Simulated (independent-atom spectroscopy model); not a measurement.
## KHgAs: neutron scattering length density

Material: KHgAs, density 5.957 g/cm³ (from a cell in the Crystallography Open Database). Calculated from tabulated bound coherent scattering lengths (real part) and cross sections, with absorption scaled as 1/v; nuclear scattering only.

Wavelength 1.798 Å.

| Quantity | Value |
| --- | --- |
| Scattering length density | 2.60 × 10⁻⁶ Å⁻² |
| Critical q | 0.0114 Å⁻¹ |
| Absorption coefficient | 4.32 cm⁻¹ |
| Incoherent coefficient | 0.0790 cm⁻¹ |
| N × coherent cross section (no crystal structure) | 0.312 cm⁻¹ |
| 1/e length, absorption and incoherent | 2.27 mm |
| X-ray scattering length density at Cu Kα (rₑNΣf₁, Henke) | 41.0 × 10⁻⁶ Å⁻² |
